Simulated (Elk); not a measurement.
An Elk run on ScCd with settings drawn from a wide range, so not all are converged; totals and levels move with the basis, and no second program has checked them. Theory: Elk 11.2.3 with local patches, DFT, LDA (Perdew-Zunger), all-electron APW+lo, Dirac cores, scalar-relativistic bands. Elk's input is in atomic units.

Command: `OMP_NUM_THREADS=1 elk` The run took 21 s on 1 thread of Arm Neoverse N1, with other jobs on the host, peak memory 0.05 GiB.

```
tasks
  0
  110
  115
  195

xctype
  2

rgkmax
  7.5

gmaxvr
  10

lmaxapw
  8

lmaxo
  8

lmaxi
  2

nrmtscf
  1

nempty
  8

epspot
  1e-05

epsengy
  1e-05

maxscl
  100

swidth
  0.004

stype
  3

lradstp
  4

mixtype
  3

hmaxvr
  6

tforce
  .false.

sppath
  './'

avec
  6.83681623074 0.00000000000 0.00000000000
  0.00000000000 6.83681623074 0.00000000000
  0.00000000000 0.00000000000 6.83681623074

atoms
  2
  'Sc.in'
  1
  0.500000000000 0.500000000000 0.500000000000   0.000 0.000 0.000
  'Cd.in'
  1
  0.000000000000 0.000000000000 0.000000000000   0.000 0.000 0.000

ngridk
  9 9 9
```

Muffin-tin radii in the species files: Sc 2.40, Cd 2.60 bohr.

Structure from Materials Project entry mp-1211 (possibly hypothetical), not relaxed further. The listed cell was then made from it by scaling, straining or moving an atom.

Spin polarisation is left out, and whether a magnetic state lies lower isn't shown here.

Question: What does the run give?

Answer: It converged; total energy -6353.5299 Ha, charge error 0.0002 e; sphere charges Sc1 19.01, Cd2 46.73 e; gap none; Sc1 core levels 1s 4379.6, 2s 467.9, 2p1/2 386.1, 2p3/2 381.4 eV below the Fermi level; 18 SCF iterations.
